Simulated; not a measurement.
# HgS (F-43m): notebook

Runs on HgS. Level: BHLYP. Tasks: band structure, single point, equation of state.

Everything below comes from runs of the program. Logs are shortened: lines on timing, memory, paths and dates and some standing lists are left out, and cuts for length are marked.

## 1. Starting point

Symmetry: F-43m, No. 216, cubic system. Conventional cell: a = 5.852 Å, b = 5.852 Å, c = 5.852 Å, α = 90.00°, β = 90.00°, γ = 90.00°. Hg (site symmetry -43m) has 4 S at 2.53 Å as nearest neighbours. Around S (site symmetry -43m) lie 4 Hg at 2.53 Å.

Measurements of this composition are mostly on another form, of space group No. 152.

## 2. Band structure, BHLYP

File input.yaml:

```yaml
crystal:
  lattice:
    - [0.0, 2.92585, 2.92585]
    - [2.92585, 0.0, 2.92585]
    - [2.92585, 2.92585, 0.0]
  atoms:
    - { symbol: Hg, position: [0.0, 0.0, 0.0] }
    - { symbol: S, position: [0.75, 0.75, 0.75] }
hamiltonian:
  xc: { name: BHLYP }
  pseudopotentials: { kind: paw }
kpoints:
  mp_grid: { grid: [5, 5, 5] }
  band_path:
    path:
      - [[0.0, 0.0, 0.0], [0.5, 0.0, 0.5], [0.5, 0.25, 0.75], [0.375, 0.375, 0.75], [0.0, 0.0, 0.0], [0.5, 0.5, 0.5], [0.625, 0.25, 0.625], [0.5, 0.25, 0.75], [0.5, 0.5, 0.5], [0.375, 0.375, 0.75]]
      - [[0.625, 0.25, 0.625], [0.5, 0.0, 0.5]]
    npoints: 4
scf:
  occupations: { method: fermi_dirac, width: 0.05 }
  n_extra_bands: 6
output:
  forces: true
  stress: true
  eigenvalues: true
  fatbands: false
```

Potentials or basis: built-in PAW.

Run with:

```bash
dft run input.yaml --threads 2 --pin off --max-ram 5632MiB --backend cpu --events-out ev --progress --plain --runs-dir out
```

Log:

```text
Warning: output.stress: scf.convergence.dr2_threshold = 1e-7 eV (the SCF's general default) is looser than the 2e-10 eV advised for a printed stress (1e-10 eV for each atom of the cell: 2). What an SCF threshold leaves in a stress goes as its square root, and in the free energy as the threshold itself, and one threshold admits the most on a small cell: of the crystals measured, under no hybrid functional and no lock of the moments, on runs that ended without the residual-converged pass, on stresses that held no estimate of that error, the worst erred by over 100 MPa in a component at 1e-7 eV an atom and by under 5 at 1e-10. Set scf.convergence.dr2_threshold to 2e-10 eV or tighter. The threshold is an SCF's pass mark: one that does not reach it within its budget of iterations ends unconverged, or closes short of it on a stop that the run arms, and scf.convergence.dr2_threshold's page says what that costs each kind of run
Warning: output.stress: scf.exx.energy_threshold = 1e-6 eV is looser than the 2e-8 eV advised for a stress under a hybrid functional (1e-8 eV for each atom of the cell: 2). Every SCF of the exchange loop can meet its threshold on dr2 while the loop round them stops early: no threshold on dr2 bounds what that leaves in the stress. Set scf.exx.energy_threshold to 2e-8 eV or tighter. The threshold is the loop's pass mark: a loop that does not reach it within its budget of cycles ends unconverged, and scf.exx.energy_threshold's page has the law
Warning: RAYON_NUM_THREADS=2 ignored (pool sized by the plan → 2); use --threads N
scf.n_extra_bands = 6 over 13 filled bands (N_el = 26.0): the run solves 19 bands
Engine: dft, aarch64-unknown-linux-gnu
Pseudopotentials: kind: paw
Pseudopotential: Hg, paw, valence charge 20, recommended cutoff 420 eV (normal), Hg.paw
Pseudopotential: S, paw, valence charge 6, recommended cutoff 420 eV (normal), S.paw
Functional definition: BHLYP
  parameter a = 0.5
  exchange = (1 - a)*b88_x + a*exact_x
  correlation = lyp_c
Crystal: 2 atoms, lattice volume = 50.094 Å³
Basis set: ecut = 420 eV, 941 PW (Γ), exchange–correlation on 60×60×60 points (8 copies of the dense FFT grid, shifted against one another)
Bands: 19, of which v1, the nominal top of the filled ones, is band 13 counted from 1 (12 counted from 0)
Symmetry: 24 space group operations
Space group: F-43m (ITA 216), of the structure as read, at distance tolerance 3.7e-5 Å
k-points: 10 of 125 (time reversal used)
Non-local potential: Hg, projectors of the file, l = 0: 3, l = 1: 2, l = 2: 2, l = 3: 1
Non-local potential: S, projectors of the file, l = 0: 2, l = 1: 2, l = 2: 2
PAW form: soft (Blöchl's): semilocal exchange-correlation on the pseudo side does not see the compensation charge
PAW frozen core: Hg, regenerated for the run's functional, and the local potential with it (the file was generated under x = pbe(κ = 0.804, μ = 0.2195149727645171), c = pbe(β = 0.06672455060314922))
PAW frozen core: S, regenerated for the run's functional, and the local potential with it (the file was generated under x = pbe(κ = 0.804, μ = 0.2195149727645171), c = pbe(β = 0.06672455060314922))
PAW one-centre angular grid: Hg, 590 points (default); XC on 64 Gauss nodes
PAW one-centre angular grid: S, 110 points (default); XC on 64 Gauss nodes
Initial density: superposition of atomic densities (neutral atoms: chi_scale 0, normalization atom), corrected by the library's trained network
Initial wavefunctions: pseudopotential atomic-orbital guess
Functional: x = b88, c = lyp, warm-up for x = 0.5 b88 + 0.5 exact, c = lyp
SCF iter   1: F=—  HF=-14747.603623 eV  |F-HF|=—  |Δ(HF+E_count)|=         —  Δρ=7.65e-3  dr2=2.67e-2  ethr=1.77e-3  ⟨swp⟩=9.8  Hψ=931  notcnv=0
preconditioner: auto → none  [insulator: Δε(μ)=1.183 eV  Ē_g=13.167 eV  σ=0.050 eV  W_gap=0.67  n_scr=14 (ndim 8)  ℏωp=22.3 eV  f_vac=0.120  D(μ)=0.21/eV (n_scr^D=0)]
SCF iter   2: F=—  HF=-14747.596407 eV  |F-HF|=—  |Δ(HF+E_count)|=   7.22e-3  Δρ=2.35e-3  dr2=4.94e-3  ethr=1.03e-4  ⟨swp⟩=3.2  Hψ=506  notcnv=0
iter 3 solved again at ethr=1.27e-6 eV; its pass at ethr=1.90e-5 eV (dr2=3.30e-4 eV) is discarded
SCF iter   3: F=—  HF=-14747.594984 eV  |F-HF|=—  |Δ(HF+E_count)|=   1.42e-3  Δρ=1.10e-3  dr2=3.31e-4  ethr=1.27e-6  ⟨swp⟩=2.0  Hψ=702  notcnv=0
SCF iter   4: F=—  HF=-14747.594917 eV  |F-HF|=—  |Δ(HF+E_count)|=   6.67e-5  Δρ=1.38e-4  dr2=4.64e-6  ethr=1.27e-6  ⟨swp⟩=2.0  Hψ=321  notcnv=0
SCF iter   5: F=—  HF=-14747.594919 eV  |F-HF|=—  |Δ(HF+E_count)|=   2.07e-6  Δρ=3.65e-5  dr2=6.30e-7  ethr=1.78e-8  ⟨swp⟩=3.0  Hψ=404  notcnv=0
SCF iter   6: F=—  HF=-14747.594919 eV  |F-HF|=—  |Δ(HF+E_count)|=   2.25e-7  Δρ=1.60e-5  dr2=8.28e-8  ethr=2.42e-9  ⟨swp⟩=3.0  Hψ=341  notcnv=0
SCF iter   7: F=-14747.594919 eV  HF=-14747.594919 eV  |F-HF|=4.55e-11  |Δ(HF+E_count)|=   3.24e-8  Δρ=2.18e-6  dr2=8.52e-10  ethr=3.19e-10  ⟨swp⟩=3.0  Hψ=363  notcnv=0
SCF 1 converged in 7 iterations: F = -14747.594919 eV  dr2 = 8.52e-10
Initial density: handed on by an earlier stage of this run
Initial wavefunctions: those handed on with the density
Functional: x = 0.5 b88 + 0.5 exact, c = lyp
Frozen-core exchange: fock
iter 1 solved again at ethr=1.86e-4 eV; its pass at ethr=1.00e-1 eV (dr2=4.85e-2 eV) is discarded
SCF iter   1: F=—  HF=-14727.315564 eV  |F-HF|=—  |Δ(HF+E_count)|=         —  Δρ=1.37e-2  dr2=7.30e-2  ethr=1.86e-4  ⟨swp⟩=4.3  Hψ=907  notcnv=0
preconditioner: auto → none  [insulator: Δε(μ)=0.990 eV  Ē_g=18.573 eV  σ=0.050 eV  W_gap=1.00  n_scr=14 (ndim 8)  ℏωp=22.3 eV  f_vac=0.121  D(μ)=0.00/eV (n_scr^D=0)]
SCF iter   2: F=—  HF=-14727.293139 eV  |F-HF|=—  |Δ(HF+E_count)|=   2.24e-2  Δρ=5.86e-3  dr2=2.78e-2  ethr=1.85e-4  ⟨swp⟩=3.0  Hψ=436  notcnv=0
SCF iter   3: F=—  HF=-14727.291027 eV  |F-HF|=—  |Δ(HF+E_count)|=   2.11e-3  Δρ=2.08e-3  dr2=2.21e-2  ethr=1.99e-5  ⟨swp⟩=2.0  Hψ=321  notcnv=0
SCF iter   4: F=—  HF=-14727.290739 eV  |F-HF|=—  |Δ(HF+E_count)|=   2.87e-4  Δρ=2.04e-4  dr2=1.95e-5  ethr=2.34e-6  ⟨swp⟩=3.0  Hψ=362  notcnv=0
SCF iter   5: F=—  HF=-14727.290733 eV  |F-HF|=—  |Δ(HF+E_count)|=   6.61e-6  Δρ=4.29e-5  dr2=4.42e-7  ethr=7.50e-8  ⟨swp⟩=3.0  Hψ=460  notcnv=0
SCF iter   6: F=-14727.290732 eV  HF=-14727.290733 eV  |F-HF|=7.05e-7  |Δ(HF+E_count)|=   2.20e-7  Δρ=7.61e-6  dr2=1.35e-8  ethr=1.70e-9  ⟨swp⟩=3.3  Hψ=473  notcnv=0
SCF 2 converged in 6 iterations: F = -14727.290732 eV  dr2 = 1.35e-8
hybrid outer 1: dexx = +7.739e-2 eV, tail = 4.80e-2 eV
Frozen-core exchange: fock
SCF iter   1: F=—  HF=-14727.388033 eV  |F-HF|=—  |Δ(HF+E_count)|=         —  Δρ=3.26e-3  dr2=6.69e-3  ethr=9.23e-4  ⟨swp⟩=2.6  Hψ=388  notcnv=0
preconditioner: auto → none  [insulator: Δε(μ)=2.567 eV  Ē_g=18.512 eV  σ=0.050 eV  W_gap=1.00  n_scr=14 (ndim 8)  ℏωp=22.3 eV  f_vac=0.128  D(μ)=0.00/eV (n_scr^D=0)]
SCF iter   2: F=—  HF=-14727.386298 eV  |F-HF|=—  |Δ(HF+E_count)|=   1.73e-3  Δρ=4.11e-4  dr2=2.01e-3  ethr=1.50e-5  ⟨swp⟩=3.0  Hψ=432  notcnv=0
SCF iter   3: F=-14727.392945 eV  HF=-14727.393350 eV  |F-HF|=4.05e-4  |Δ(HF+E_count)|=   7.05e-3  Δρ=9.77e-4  dr2=8.01e-4  ethr=1.39e-7  ⟨swp⟩=4.1  Hψ=588  notcnv=0
SCF 3 stopped early in 3 iterations: F = -14727.392945 eV  dr2 = 8.01e-4
hybrid outer 2: dexx = +9.396e-3 eV, tail = 4.63e-3 eV, Δε = 4.35e-1 eV (about 9.36e-2 eV left of the loop's levels)
Frozen-core exchange: fock
SCF iter   1: F=—  HF=-14727.393405 eV  |F-HF|=—  |Δ(HF+E_count)|=         —  Δρ=5.08e-4  dr2=2.21e-4  ethr=3.23e-5  ⟨swp⟩=2.7  Hψ=388  notcnv=0
preconditioner: auto → none  [insulator: Δε(μ)=2.695 eV  Ē_g=18.506 eV  σ=0.050 eV  W_gap=1.00  n_scr=14 (ndim 8)  ℏωp=22.3 eV  f_vac=0.131  D(μ)=0.00/eV (n_scr^D=0)]
SCF iter   2: F=—  HF=-14727.393319 eV  |F-HF|=—  |Δ(HF+E_count)|=   8.56e-5  Δρ=8.58e-5  dr2=3.68e-5  ethr=7.25e-7  ⟨swp⟩=3.0  Hψ=356  notcnv=0
SCF iter   3: F=—  HF=-14727.393670 eV  |F-HF|=—  |Δ(HF+E_count)|=   3.51e-4  Δρ=1.06e-4  dr2=7.97e-6  ethr=5.79e-9  ⟨swp⟩=4.0  Hψ=567  notcnv=0
SCF iter   4: F=—  HF=-14727.393667 eV  |F-HF|=—  |Δ(HF+E_count)|=   2.91e-6  Δρ=2.13e-5  dr2=1.09e-6  ethr=5.79e-9  ⟨swp⟩=3.0  Hψ=424  notcnv=0
SCF iter   5: F=—  HF=-14727.393671 eV  |F-HF|=—  |Δ(HF+E_count)|=   4.41e-6  Δρ=2.10e-5  dr2=2.64e-7  ethr=6.01e-10  ⟨swp⟩=4.1  Hψ=553  notcnv=0
SCF iter   6: F=—  HF=-14727.393671 eV  |F-HF|=—  |Δ(HF+E_count)|=   9.06e-8  Δρ=2.67e-6  dr2=4.88e-8  ethr=6.01e-10  ⟨swp⟩=3.0  Hψ=361  notcnv=0
Mixer restart at iter 6: flushing history
SCF iter   7: F=-14727.393671 eV  HF=-14727.393671 eV  |F-HF|=4.95e-9  |Δ(HF+E_count)|=   2.16e-7  Δρ=4.18e-6  dr2=1.00e-8  ethr=4.22e-12  ⟨swp⟩=4.1  Hψ=613  notcnv=0  defer=1
SCF 4 converged in 7 iterations: F = -14727.393671 eV  dr2 = 1.00e-8
  Residual-converged pass: ⟨swp⟩=2.0  Hψ=258  notcnv=0  max |occ|·‖R‖ = 2.4e-6 eV (tolerance 2.4e-6 eV)  dr2=1.00e-8  dr2_onsite=5.55e-10  max |Δocc| = 1.5e-23
hybrid outer 3: dexx = +5.298e-5 eV, tail = 1.65e-7 eV, Δε = 2.58e-2 eV (about 6.61e-4 eV left of the loop's levels)
Frozen-core exchange: fock
SCF iter   1: F=—  HF=-14727.393672 eV  |F-HF|=—  |Δ(HF+E_count)|=         —  Δρ=7.67e-6  dr2=1.50e-8  ethr=3.18e-9  ⟨swp⟩=4.2  Hψ=504  notcnv=0
preconditioner: auto → none  [insulator: Δε(μ)=2.698 eV  Ē_g=18.507 eV  σ=0.050 eV  W_gap=1.00  n_scr=14 (ndim 8)  ℏωp=22.3 eV  f_vac=0.130  D(μ)=0.00/eV (n_scr^D=0)]
SCF iter   2: F=-14727.393672 eV  HF=-14727.393672 eV  |F-HF|=1.37e-9  |Δ(HF+E_count)|=   2.45e-9  Δρ=3.71e-6  dr2=2.58e-9  ethr=5.50e-11  ⟨swp⟩=3.1  Hψ=359  notcnv=0
SCF 5 converged in 2 iterations: F = -14727.393672 eV  dr2 = 2.58e-9
  Residual-converged pass: ⟨swp⟩=2.2  Hψ=322  notcnv=0  max |occ|·‖R‖ = 2.4e-6 eV (tolerance 2.4e-6 eV)  dr2=2.57e-9  dr2_onsite=1.02e-10  max |Δocc| = 3.0e-22
hybrid outer 4: dexx = +7.386e-9 eV, tail = 5.70e-9 eV, Δε = 1.62e-4 eV (about 4.12e-5 eV left of the loop's levels), ΔF = 4.63e-17 eV/Å (tail 3.16e-17)
NSCF: frozen V_eff on 42 k-points
hybrid SCF converged: 4 outer / 18 inner (+7 warm-up), last move |dexx| = 7.39e-9 eV, tail = 5.70e-9 eV
Stability not checked: this state was not tested for a lower state beside it, because the functional holds exact exchange (a hybrid, or Hartree-Fock), whose exchange loop this test does not read (fock_operator; see scf.lower_state_search)
Free energy (F): -14727.393672 eV
Frozen-core exchange: fock
Harris-Foulkes:  -14727.393672 eV  (|F-HF|=1.37e-9)
Internal energy: -14727.393672 eV  (E = F + TS)
E sigma→0 (E₀):  -14727.393672 eV
Fermi energy:    8.180171 eV
--- Per-component energies (eV) ---
  E_band       = -620.156028
  E_kinetic    = 710.244658
  E_local      = -3432.494710  (includes V_loc(G=0)·N_el)
  E_nonlocal   = 103.970818
  E_hartree    = 1463.589284
  E_xc         = -166.799723
  E_vxc        = -182.248609  (∫ρ·V_xc dr)
  E_exx        = -200.333537  (= α·E_x^exact, valence–valence)
  E_paw        = -10505.598288  (= ΣΔE_a)
  E_vpaw       = -346.139993  (= ΣTr[D̂ρ^β])
  E_aug_tail   = 0.000938  (compensation charges beyond the density's cutoff)
  E_ewald      = -2696.337119
  E_core_change = -3.635991  (= ΣΔE_core)
  E_smearing   = -0.000000  (= −TS)
  E_closure    = -0.000002  (closes the sum)
  Σ components = -14727.393672   (vs F -14727.393672, Δ=1.82e-12)
--- Forces (eV/Å), atoms counted from 1 ---
  atom   1  Hg    -0.00000000     0.00000000     0.00000000
  atom   2  S      0.00000000    -0.00000000     0.00000000
  max |Σ_I F_I| component: 2.04e-16 eV/Å
--- Stress (GPa, compression-positive) ---
        4.455070      -0.000000      -0.000000
       -0.000000       4.455070       0.000000
       -0.000000       0.000000       4.455070
  P = ⅓ Tr σ = 4.4551 GPa (44.551 kbar)
--- Band table (eV; the first three rows and the last of 10) ---
  k-point 0: bands = ["-116.7622", "-62.7168", "-62.7168", "-62.7168", "-9.0937", "-2.3563", "-2.3563", "-2.3563", "-1.4168", "-1.4168", "6.8039", "6.8039", "6.8039", "9.5015", "16.4466", "16.4466", "16.4466", "20.7359", "22.5004"]
  k-point 1: bands = ["-116.7623", "-62.7168", "-62.7168", "-62.7165", "-8.8843", "-2.2660", "-2.2660", "-2.1884", "-1.4190", "-1.4190", "4.2555", "6.3828", "6.3828", "11.2115", "15.8525", "16.9632", "16.9632", "21.3323", "21.3323"]
  k-point 2: bands = ["-116.7624", "-62.7167", "-62.7167", "-62.7160", "-8.5339", "-2.1492", "-2.1492", "-1.3786", "-1.3710", "-1.3710", "1.2471", "5.7459", "5.7459", "11.7858", "17.0859", "17.2514", "17.2514", "20.6941", "22.3585"]
  k-point 9: bands = ["-116.7624", "-62.7170", "-62.7164", "-62.7154", "-8.3224", "-1.9759", "-1.9328", "-1.5796", "-1.3804", "-0.8222", "1.1997", "3.6455", "4.4908", "14.1739", "15.3032", "16.8644", "19.3061", "20.8173", "22.9384"]
```

It took 2.1 min on 2 threads of Arm Neoverse V2, shared host; peak memory 0.87 GiB.

What came out:

| Quantity | Value |
| --- | --- |
| Free energy | -14727.3937 eV |
| Pressure | 4.5 GPa |
| Band gap on the k mesh | 2.70 eV, direct |
| Band gap along the path | 2.70 eV, direct |

Levels at the corners of the path, in eV from the valence-band top:
```tsv
point	band 9	band 10	band 11	band 12	band 13	band 14	band 15	band 16	band 17	band 18
Γ	-8.22	-8.22	0.00	0.00	0.00	2.70	9.64	9.64	9.64	13.93
X	-8.07	-7.70	-5.69	-2.74	-2.74	6.57	6.78	12.38	14.58	14.58
W	-8.27	-7.36	-5.90	-3.24	-2.83	7.72	8.70	10.48	11.39	15.04
K	-8.15	-7.46	-5.88	-3.40	-2.24	6.89	8.24	11.79	12.53	13.17
Γ	-8.22	-8.22	0.00	0.00	0.00	2.70	9.64	9.64	9.64	13.93
L	-8.16	-7.75	-6.31	-1.16	-1.16	4.99	10.43	10.43	10.70	13.92
U	-8.15	-7.46	-5.88	-3.40	-2.24	6.89	8.24	11.79	12.53	13.17
W	-8.27	-7.36	-5.90	-3.24	-2.83	7.72	8.70	10.48	11.39	15.04
L	-8.16	-7.75	-6.31	-1.16	-1.16	4.99	10.43	10.43	10.70	13.92
K	-8.15	-7.46	-5.88	-3.40	-2.24	6.89	8.24	11.79	12.53	13.17
U	-8.15	-7.46	-5.88	-3.40	-2.24	6.89	8.24	11.79	12.53	13.17
X	-8.07	-7.70	-5.69	-2.74	-2.74	6.57	6.78	12.38	14.58	14.58
```

Caveat: spin-orbit coupling is left out, which moves the levels of the heavy elements; the PAW data sets come from PBE, with cores solved anew for the run's functional, which leaves a small shift of forces and pressure; the thresholds are loose for stress.

(Part 1 of 2 ends here.)
